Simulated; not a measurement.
# SiO2 (I-42d) in the unnamed code: band structure with HSE06

Aim: the band structure of SiO2 with HSE06.

Everything below comes from runs of the unnamed code. Logs are shortened: lines on timing, memory, paths and dates and some standing lists are left out, and cuts for length are marked.

## 1. The crystal as given

It takes space group I-42d (No. 122, tetragonal). Conventional cell: a = 4.955 Å, b = 4.955 Å, c = 7.311 Å, α = 90.00°, β = 90.00°, γ = 90.00°. Si (site symmetry -4) is surrounded by 4 O at 1.61 Å. Around O (site symmetry 2) lie 2 Si at 1.61 Å.

The cell comes from a database or a generator and needn't be the stable form of this composition.

## 2. Band structure, HSE06

input

```
crystal:
  lattice:
    - [-2.4772904627, 2.4772904627, 3.6556712422]
    - [2.4772904627, -2.4772904627, 3.6556712422]
    - [2.4772904627, 2.4772904627, -3.6556712422]
  atoms:
    - { symbol: Si, position: [0.75, 0.25, 0.5] }
    - { symbol: Si, position: [0.0, 0.0, 0.0] }
    - { symbol: O, position: [0.875, 0.02821387, 0.65321387] }
    - { symbol: O, position: [0.77821387, 0.125, 0.15321387] }
    - { symbol: O, position: [0.97178613, 0.625, 0.84678613] }
    - { symbol: O, position: [0.375, 0.22178613, 0.34678613] }
hamiltonian:
  xc: hse06
  pseudopotentials: { kind: paw }
kpoints:
  mp_grid: { grid: [6, 6, 6] }
  band_path:
    path:
      - [[0.0, 0.0, 0.0], [0.0, 0.0, 0.5], [-0.2296093669, 0.2296093669, 0.5], [-0.3648046834, 0.3648046834, 0.3648046834], [0.0, 0.0, 0.0], [0.5, 0.5, -0.5], [0.3648046834, 0.6351953166, -0.3648046834], [0.0, 0.5, 0.0], [0.25, 0.25, 0.25], [0.5, 0.5, -0.2296093669], [0.5, 0.5, -0.5]]
      - [[0.0, 0.0, 0.5], [0.25, 0.25, 0.25]]
    npoints: 4
scf:
  occupations: { method: fermi_dirac, width: 0.05 }
  n_extra_bands: 15
output:
  forces: true
  stress: true
  eigenvalues: true
  fatbands: false
```

Potentials or basis: unnamed-code PAW.

Standard output:

```text
Warning: output.stress: scf.convergence.dr2_threshold = 1e-7 eV (the SCF's general default) is looser than the 6e-10 eV advised for a printed stress (1e-10 eV for each atom of the cell: 6). What an SCF threshold leaves in a stress goes as its square root, and in the free energy as the threshold itself, and one threshold admits the most on a small cell: of the crystals measured, under no hybrid functional and no lock of the moments, on runs that ended without the residual-converged pass, on stresses that held no estimate of that error, the worst erred by over 100 MPa in a component at 1e-7 eV an atom and by under 5 at 1e-10. Set scf.convergence.dr2_threshold to 6e-10 eV or tighter. The threshold is an SCF's pass mark: one that does not reach it within its budget of iterations ends unconverged, or closes short of it on a stop that the run arms, and scf.convergence.dr2_threshold's page says what that costs each kind of run
Warning: output.stress: scf.exx.energy_threshold = 1e-6 eV is looser than the 6e-8 eV advised for a stress under a hybrid functional (1e-8 eV for each atom of the cell: 6). Every SCF of the exchange loop can meet its threshold on dr2 while the loop round them stops early: no threshold on dr2 bounds what that leaves in the stress. Set scf.exx.energy_threshold to 6e-8 eV or tighter. The threshold is the loop's pass mark: a loop that does not reach it within its budget of cycles ends unconverged, and scf.exx.energy_threshold's page has the law
scf.n_extra_bands = 15 over 16 filled bands (N_el = 32.0): the run solves 31 bands
GPUs: using 1 of 1 available (devices: 1).
Engine: dft, x86_64-unknown-linux-gnu
Pseudopotentials: kind: paw
Pseudopotential: Si, paw, valence charge 4, recommended cutoff 420 eV (normal), Si.paw
Pseudopotential: O, paw, valence charge 6, recommended cutoff 420 eV (normal), O.paw
Functional definition: HSE06
  parameter a = 0.25
  parameter omega = 0.11/bohr
  exchange = pbe_x - a*pbe_x_sr(omega) + a*exact_x_sr(omega)
  correlation = pbe_c
device memory: the entry about to start is reckoned to put 1.2 GiB on a device that reports 77.0 GiB free (of which the cap on the GPU budget leaves the run 18.0 GiB)
GPU FFT provider: cuFFT
GPU libraries: cuBLAS 13.8.2, cuFFT 12.4.0, cuSOLVER 12.3.4
Crystal: 6 atoms, lattice volume = 89.739 Å³
Basis set: ecut = 420 eV, 1769 PW (Γ), exchange–correlation on 72×72×72 points (8 copies of the dense FFT grid, shifted against one another)
Bands: 31, of which v1, the nominal top of the filled ones, is band 16 counted from 1 (15 counted from 0)
Symmetry: 8 space group operations
Space group: I-42d (ITA 122), of the structure as read, at distance tolerance 4.5e-5 Å
k-points: 30 of 216 (time reversal used)
Non-local potential: Si, projectors of the file, l = 0: 2, l = 1: 2, l = 2: 2
Non-local potential: O, projectors of the file, l = 0: 2, l = 1: 2, l = 2: 1
PAW form: soft (Blöchl's): semilocal exchange-correlation on the pseudo side does not see the compensation charge
PAW frozen core: Si, regenerated for the run's functional, and the local potential with it (the file was generated under x = pbe(κ = 0.804, μ = 0.2195149727645171), c = pbe(β = 0.06672455060314922))
PAW frozen core: O, regenerated for the run's functional, and the local potential with it (the file was generated under x = pbe(κ = 0.804, μ = 0.2195149727645171), c = pbe(β = 0.06672455060314922))
PAW one-centre angular grid: Si, 110 points (default); XC on 64 Gauss nodes
PAW one-centre angular grid: O, 110 points (default); XC on 96 Gauss nodes
Initial density: superposition of atomic densities (neutral atoms: chi_scale 0, normalization atom), corrected by the library's trained network
Initial wavefunctions: pseudopotential atomic-orbital guess
GPU buffer pool allocated for 46656 grid points (all kernels)
GPU transforms: local potential and band sums: pruned to the plane-wave sphere, on 36×36×36
Functional: x = pbe(κ = 0.804, μ = 0.2195149727645171), c = pbe(β = 0.06672455060314922), warm-up for x = pbe(κ = 0.804, μ = 0.2195149727645171) + 0.25 (exact − pbe) at short range (hse, ω = 0.20786987370883472 Å⁻¹), c = pbe(β = 0.06672455060314922); HSE06 as pw.x's `hse` composes it (authors' and Libxc's form: `xc: wpbeh`)
SCF iter   1: F=—  HF=-3548.172108 eV  |F-HF|=—  |Δ(HF+E_count)|=         —  Δρ=9.54e-4  dr2=2.34e-4  ethr=1.77e-3  ⟨swp⟩=2.0  Hψ=6950  notcnv=0
preconditioner: auto → none  [insulator: Δε(μ)=5.923 eV  Ē_g=19.559 eV  σ=0.050 eV  W_gap=1.00  n_scr=14 (ndim 8)  ℏωp=22.2 eV  f_vac=0.253  D(μ)=0.00/eV (n_scr^D=0)]
SCF iter   2: F=-3548.173776 eV  HF=-3548.173325 eV  |F-HF|=4.51e-4  |Δ(HF+E_count)|=   1.22e-3  Δρ=4.70e-4  dr2=5.22e-5  ethr=7.31e-7  ⟨swp⟩=4.8  Hψ=2048  notcnv=0  defer=7
SCF 1 stopped early in 2 iterations: F = -3548.173776 eV  dr2 = 5.22e-5
device memory: the entry about to start is reckoned to put 1.7 GiB (of the 1.8 GiB reckoned in all, the device holds 0.1 GiB already) on a device that reports 75.9 GiB free (of which the cap on the GPU budget leaves the run 17.9 GiB)
GPU FFT provider: cuFFT
GPU libraries: cuBLAS 13.8.2, cuFFT 12.4.0, cuSOLVER 12.3.4
Initial density: handed on by an earlier stage of this run
Initial wavefunctions: those handed on with the density
GPU buffer pool allocated for 46656 grid points (all kernels)
GPU transforms: local potential and band sums: pruned to the plane-wave sphere, on 36×36×36
Functional: x = pbe(κ = 0.804, μ = 0.2195149727645171) + 0.25 (exact − pbe) at short range (hse, ω = 0.20786987370883472 Å⁻¹), c = pbe(β = 0.06672455060314922); HSE06 as pw.x's `hse` composes it (authors' and Libxc's form: `xc: wpbeh`)
Exchange kernel: α = 0.2500, screened, ω = 0.2079 Å⁻¹, Wigner–Seitz truncation, v(0) = 1046.9273 eV·Å³, q-mesh 6×6×6, nearest image of the exchange supercell L = 29.73 Å, pair-density grid 20×20×20, without the augmentation charges, whose exchange is taken in its separable form by FFT convolution over the k-point mesh (sized by the pseudopotential files, 30×30×27 at the most), smooth part of the exact exchange by density-matrix convolution in up to 4.51 GiB of GPU memory as planned if the GPU has room (build and FFT work areas not counted)
Frozen-core exchange: fock
SCF iter   1: F=—  HF=-3548.894680 eV  |F-HF|=—  |Δ(HF+E_count)|=         —  Δρ=6.35e-3  dr2=2.74e-2  ethr=1.63e-6  ⟨swp⟩=10.6  Hψ=4753  notcnv=0
preconditioner: auto → none  [insulator: Δε(μ)=7.716 eV  Ē_g=22.131 eV  σ=0.050 eV  W_gap=1.00  n_scr=14 (ndim 8)  ℏωp=22.2 eV  f_vac=0.251  D(μ)=0.00/eV (n_scr^D=0)]
SCF iter   2: F=—  HF=-3548.885930 eV  |F-HF|=—  |Δ(HF+E_count)|=   8.75e-3  Δρ=3.55e-3  dr2=4.61e-3  ethr=1.63e-6  ⟨swp⟩=4.0  Hψ=2742  notcnv=0
SCF iter   3: F=—  HF=-3548.894674 eV  |F-HF|=—  |Δ(HF+E_count)|=   8.74e-3  Δρ=1.42e-3  dr2=1.81e-3  ethr=1.63e-6  ⟨swp⟩=4.6  Hψ=2015  notcnv=0  defer=8
iter 4 solved again at ethr=1.54e-8 eV; its pass at ethr=1.63e-6 eV (dr2=4.93e-6 eV) is discarded
SCF iter   4: F=—  HF=-3548.894093 eV  |F-HF|=—  |Δ(HF+E_count)|=   5.80e-4  Δρ=1.11e-4  dr2=2.16e-5  ethr=1.54e-8  ⟨swp⟩=4.1  Hψ=4441  notcnv=0  defer=1
SCF iter   5: F=—  HF=-3548.894191 eV  |F-HF|=—  |Δ(HF+E_count)|=   9.78e-5  Δρ=1.58e-4  dr2=1.91e-5  ethr=1.54e-8  ⟨swp⟩=5.3  Hψ=2038  notcnv=0  defer=6
SCF iter   6: F=-3548.894185 eV  HF=-3548.894186 eV  |F-HF|=1.13e-6  |Δ(HF+E_count)|=   5.50e-6  Δρ=4.05e-5  dr2=2.18e-6  ethr=1.54e-8  ⟨swp⟩=3.5  Hψ=1942  notcnv=0
SCF 2 stopped early in 6 iterations: F = -3548.894185 eV  dr2 = 2.18e-6
  Residual-converged pass: ⟨swp⟩=4.0  Hψ=1999  notcnv=0  max |occ|·‖R‖ = 6.6e-6 eV (tolerance 6.7e-6 eV)  dr2=2.20e-6  dr2_onsite=4.10e-8  max |Δocc| = 0.0e0
hybrid outer 1: dexx = +1.029e-2 eV, tail = 1.75e-5 eV
GPU FFT provider: cuFFT
GPU libraries: cuBLAS 13.8.2, cuFFT 12.4.0, cuSOLVER 12.3.4
GPU buffer pool allocated for 46656 grid points (all kernels)
GPU transforms: local potential and band sums: pruned to the plane-wave sphere, on 36×36×36
Exchange kernel: α = 0.2500, screened, ω = 0.2079 Å⁻¹, Wigner–Seitz truncation, v(0) = 1046.9273 eV·Å³, q-mesh 6×6×6, nearest image of the exchange supercell L = 29.73 Å, pair-density grid 20×20×20, without the augmentation charges, whose exchange is taken in its separable form by FFT convolution over the k-point mesh (sized by the pseudopotential files, 30×30×27 at the most), smooth part of the exact exchange by density-matrix convolution in up to 4.51 GiB of GPU memory as planned if the GPU has room (build and FFT work areas not counted)
Frozen-core exchange: fock
SCF iter   1: F=—  HF=-3548.894285 eV  |F-HF|=—  |Δ(HF+E_count)|=         —  Δρ=3.59e-5  dr2=3.91e-7  ethr=2.73e-7  ⟨swp⟩=6.7  Hψ=2206  notcnv=0
preconditioner: auto → none  [insulator: Δε(μ)=7.706 eV  Ē_g=22.103 eV  σ=0.050 eV  W_gap=1.00  n_scr=14 (ndim 8)  ℏωp=22.2 eV  f_vac=0.258  D(μ)=0.00/eV (n_scr^D=0)]
SCF iter   2: F=—  HF=-3548.894285 eV  |F-HF|=—  |Δ(HF+E_count)|=   2.81e-7  Δρ=1.48e-5  dr2=1.21e-7  ethr=1.16e-9  ⟨swp⟩=4.0  Hψ=2215  notcnv=0
SCF iter   3: F=—  HF=-3548.894285 eV  |F-HF|=—  |Δ(HF+E_count)|=   1.38e-8  Δρ=2.50e-6  dr2=2.98e-8  ethr=3.16e-10  ⟨swp⟩=3.1  Hψ=1662  notcnv=0
SCF iter   4: F=—  HF=-3548.894286 eV  |F-HF|=—  |Δ(HF+E_count)|=   2.04e-7  Δρ=5.56e-6  dr2=2.11e-8  ethr=4.31e-12  ⟨swp⟩=5.9  Hψ=3358  notcnv=0  defer=17
SCF iter   5: F=-3548.894286 eV  HF=-3548.894286 eV  |F-HF|=8.13e-10  |Δ(HF+E_count)|=   6.20e-9  Δρ=1.24e-6  dr2=1.29e-9  ethr=4.31e-12  ⟨swp⟩=4.2  Hψ=2190  notcnv=0  defer=1
SCF 3 converged in 5 iterations: F = -3548.894286 eV  dr2 = 1.29e-9
  Residual-converged pass: ⟨swp⟩=2.9  Hψ=1488  notcnv=0  max |occ|·‖R‖ = 7.6e-7 eV (tolerance 7.7e-7 eV)  dr2=1.29e-9  dr2_onsite=4.38e-11  max |Δocc| = 0.0e0
hybrid outer 2: dexx = +2.134e-7 eV, tail = 6.20e-9 eV, Δε = 1.06e-3 eV (about 2.38e-5 eV left of the loop's levels), ΔF = 3.39e-3 eV/Å (tail 3.11e-4)
device memory: the entry about to start is reckoned to put 0.7 GiB on a device that reports 74.2 GiB free (of which the cap on the GPU budget leaves the run 18.0 GiB)
NSCF: frozen V_eff on 46 k-points, pencils in batches of 32, up to order 140
hybrid SCF converged: 2 outer / 11 inner (+2 warm-up), last move |dexx| = 2.13e-7 eV, tail = 6.20e-9 eV
Stability not checked: this state was not tested for a lower state beside it, because the functional holds exact exchange (a hybrid, or Hartree-Fock), whose exchange loop this test does not read (fock_operator; see scf.lower_state_search)
Free energy (F): -3548.894286 eV
Frozen-core exchange: fock
Harris-Foulkes:  -3548.894286 eV  (|F-HF|=8.13e-10)
Internal energy: -3548.894286 eV  (E = F + TS)
E sigma→0 (E₀):  -3548.894286 eV
Fermi energy:    3.369928 eV
--- Per-component energies (eV) ---
  E_band       = -246.633296
  E_kinetic    = 810.009028
  E_local      = -2347.910500  (includes V_loc(G=0)·N_el)
  E_nonlocal   = 234.997115
  E_hartree    = 872.751356
  E_xc         = -328.708467
  E_vxc        = -378.593385  (∫ρ·V_xc dr)
  E_exx        = -92.219365  (= α·E_x^exact, valence–valence)
  E_paw        = -1651.591888  (= ΣΔE_a)
  E_vpaw       = -126.208370  (= ΣTr[D̂ρ^β])
  E_aug_tail   = 0.010391  (compensation charges beyond the density's cutoff)
  E_ewald      = -1046.007085
  E_core_change = -0.224872  (= ΣΔE_core)
  E_smearing   = -0.000000  (= −TS)
  E_closure    = 0.000000  (closes the sum)
  Σ components = -3548.894286   (vs F -3548.894286, Δ=-4.55e-13)
--- Forces (eV/Å), atoms counted from 1 ---
  atom   1  Si     0.00000000     0.00000000    -0.00000000
  atom   2  Si     0.00000000    -0.00000000    -0.00000000
  atom   3  O      0.05472032     0.00000000     0.00000000
  atom   4  O     -0.00000000     0.05472032     0.00000000
  atom   5  O     -0.00000000    -0.05472032    -0.00000000
  atom   6  O     -0.05472032     0.00000000     0.00000000
  max |Σ_I F_I| component: 6.94e-18 eV/Å
--- Stress (GPa, compression-positive) ---
       -0.031900       0.000000       0.000000
        0.000000      -0.031900       0.000000
        0.000000       0.000000       0.023443
  P = ⅓ Tr σ = -0.0135 GPa (-0.135 kbar)
--- Band table (eV; the first three rows and the last of 30) ---
  k-point 0: bands = ["-21.2970", "-19.1211", "-19.1211", "-19.0563", "-10.1983", "-6.2951", "-6.2951", "-6.0164", "-3.2588", "-2.8047", "-2.1876", "-2.1876", "-2.1370", "-1.2888", "-0.5479", "-0.5479", "7.1577", "10.2660", "12.2453", "12.2453", "12.2838", "13.4448", "13.4448", "14.3573", "14.9975", "15.4750", "16.6576", "16.6576", "17.2383", "17.5429", "18.6336"]
  k-point 1: bands = ["-21.1782", "-19.3086", "-19.1277", "-19.0709", "-9.9001", "-6.5423", "-6.1437", "-5.8625", "-3.3306", "-2.7006", "-2.5190", "-2.2540", "-2.2124", "-1.2390", "-0.6363", "-0.6294", "7.7443", "10.6336", "11.5113", "11.9298", "12.9999", "13.0407", "13.3945", "14.0702", "15.2117", "15.2409", "16.8108", "17.2174", "17.6321", "17.7917", "19.0636"]
  k-point 2: bands = ["-20.8399", "-19.7759", "-19.1374", "-19.1044", "-9.1186", "-7.1713", "-5.7900", "-5.6179", "-3.4687", "-3.0315", "-2.6117", "-2.5852", "-2.0663", "-1.2624", "-0.8324", "-0.7922", "9.1310", "11.0791", "11.3175", "11.7564", "12.9211", "13.1074", "13.1440", "13.5388", "14.5268", "15.4258", "16.4414", "17.1822", "18.2044", "18.5227", "19.5891"]
  k-point 29: bands = ["-20.3269", "-20.3269", "-19.1559", "-19.1559", "-7.9125", "-7.9125", "-5.6397", "-5.6397", "-3.1750", "-3.1750", "-2.7404", "-2.7404", "-2.1228", "-2.1228", "-0.8786", "-0.8786", "10.2510", "10.2510", "11.7434", "11.7434", "13.3276", "13.3276", "14.4066", "14.4066", "15.3258", "15.3258", "15.7835", "15.7835", "18.1952", "18.1952", "19.6089"]
```

It took 2.1 min on 1 × NVIDIA H100 80GB HBM3 with 2 threads of AMD EPYC 7R13 (Zen 3), shared host; peak memory 3.2 GiB.

What came out:

```
Free energy             : -3548.8943 eV
Pressure                : 0.0 GPa
Largest force           : 0.055 eV/Å
Band gap on the k mesh  : 7.71 eV, direct
Band gap along the path : 7.71 eV, direct
```

Forces on the atoms (eV/Å):
```
Si   0.000  0.000  0.000
Si   0.000  0.000  0.000
O    0.055  0.000  0.000
O    0.000  0.055  0.000
O    0.000 -0.055  0.000
O   -0.055  0.000  0.000
```

Levels at the corners of the path, in eV from the valence-band top:
```tsv
point	band 12	band 13	band 14	band 15	band 16	band 17	band 18	band 19	band 20	band 21
Γ	-1.64	-1.59	-0.74	0.00	0.00	7.71	10.81	12.79	12.79	12.83
X	-2.20	-1.04	-1.04	-0.35	-0.35	11.02	11.02	12.35	12.35	13.24
Y	-2.03	-1.13	-1.13	-0.49	-0.49	11.39	11.39	11.67	11.67	12.99
S	-1.65	-1.49	-1.20	-0.67	-0.27	11.13	11.26	11.26	12.18	13.17
Γ	-1.64	-1.59	-0.74	0.00	0.00	7.71	10.81	12.79	12.79	12.83
Z	-2.19	-1.57	-1.57	-0.33	-0.33	10.80	10.80	12.29	12.29	13.88
S1	-1.65	-1.49	-1.20	-0.67	-0.27	11.13	11.26	11.26	12.18	13.17
N	-1.70	-1.58	-0.82	-0.51	-0.15	10.22	10.76	11.63	12.32	12.95
P	-1.95	-1.06	-1.06	-0.47	-0.47	11.39	11.39	11.57	11.57	13.44
Y1	-2.03	-1.13	-1.13	-0.49	-0.49	11.39	11.39	11.67	11.67	12.99
Z	-2.19	-1.57	-1.57	-0.33	-0.33	10.80	10.80	12.29	12.29	13.88
X	-2.20	-1.04	-1.04	-0.35	-0.35	11.02	11.02	12.35	12.35	13.24
P	-1.95	-1.06	-1.06	-0.47	-0.47	11.39	11.39	11.57	11.57	13.44
```

Caveat: the pressure holds a Pulay correction of +0.4 GPa for the finite cutoff; the PAW data sets come from PBE, with cores solved anew for the run's functional, which leaves a small shift of forces and pressure; the thresholds are loose for stress.
